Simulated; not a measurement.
The system is ErAl2Ge2.

```
CELL_PARAMETERS angstrom
4.22224 0.00000 0.00000
-2.11112 3.65657 0.00000
0.00000 0.00000 6.56608
ATOMIC_POSITIONS crystal
Er 0.00000 0.00000 0.00000
Ge 0.33333 0.66667 0.25666
Ge 0.66667 0.33333 0.74334
Al 0.33333 0.66667 0.64592
Al 0.66667 0.33333 0.35408
```

The cell is a database's computed one.

Alike in all runs: program unnamed; functional PBE; potentials or basis built-in PAW; cutoff 420 eV (not typed: the program's choice for these potentials); k mesh 7 × 7 × 4; occupations fermi-dirac, width 0.05 eV.

Starts and where they ended:

```csv
start,free energy over the lowest (meV/atom),net moment (μB),site or absolute moments (μB),gap
"collinear spin, random start of up to 1.94 μB",0.0,2.46,Er +2.49; Ge -0.00; Al -0.00,none (metal or under the smearing width)
no spin polarisation,270.1,-,-,none (metal or under the smearing width)
"collinear spin, ferromagnetic start of up to 3 μB",0.0,2.46,Er +2.48; Ge -0.00; Al -0.00,none (metal or under the smearing width)
```

Allowing spin polarisation gains 270 meV/atom. A still lower state may exist.

Caveats: without U or exact exchange the f levels are misplaced, which can close gaps and shift moments and volumes; the magnetic or orbital state may not be the lowest (some runs); spin-orbit coupling is left out, which moves the levels of the heavy elements (some runs).

Time and hardware: 3 timed runs behind this (PBE single point; inputs of 5 atoms) needed 4.5 s to 2 min of wall time each, on 2 threads of Arm Neoverse V1. Launch command: `dft run input.yaml --threads 2 --pin off --max-ram 5632MiB --backend cpu --events-out ev --progress --plain --runs-dir out`. The hosts were shared with other jobs. The program was a development build.
